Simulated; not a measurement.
The system is TiSi.

```
Ti Si
1.0
     3.79895    0.00000    0.00000
     0.00000    1.80670    2.13948
     0.00000   -1.80670    2.13948
Ti Si
1 1
Direct
  0.00000 0.04484 0.04484
  0.50000 0.55666 0.55666
```

The cell comes from a database or a generator and needn't be the stable form of this composition.

Base run:

- Program: an electronic-structure code
- Functional: PBEsol
- Potentials or basis: built-in PAW
- Cutoff: 420 eV (not typed: the program's choice for these potentials)
- k mesh: 7 × 10 × 10
- Occupations: fermi-dirac, width 0.05 eV
- Spin: no spin polarisation
- Hubbard terms: Ti d U = 6 eV

Its results: band gap on the k mesh none (metal or under the smearing width); pressure 8.1 GPa; largest force 0.087 eV/Å.

**Question.** After a change of settings the same cell gave: band gap on the k mesh none (metal or under the smearing width); pressure 0.0 GPa; largest force 0.052 eV/Å. Which change was it?
A. hubbard terms from Ti d U = 6 eV to Ti d U = 2 eV
B. hubbard terms from Ti d U = 6 eV to none; hubbard projectors from ortho-atomic (the default) to none
C. functional from PBEsol to revPBE; hubbard terms from Ti d U = 6 eV to none; hubbard projectors from ortho-atomic (the default) to none
D. hubbard terms from Ti d U = 6 eV to Ti d U = 3 eV

**Answer.** D.

Caveats: U without spin polarisation on a metal has little footing; the PAW data sets come from PBE, with cores solved anew for the run's functional, which leaves a small shift of forces and pressure; the U is typed as a test and isn't derived for this compound.

Runs at the PBE level aren't shown here.

Time and hardware: 12 timed runs behind this (inputs of 2 atoms) took 4.5 to 14 s of wall time each (median 5.4 s), on 2 threads of Arm Neoverse V1. For example: PBEsol+U single point (6 runs), 4.5 to 6.6 s each; PBEsol band structure, 5.4 s; revPBE band structure, 6.3 s. Each time covers all that its run computed. The hosts were shared, so the times are rough. The program was a development build.
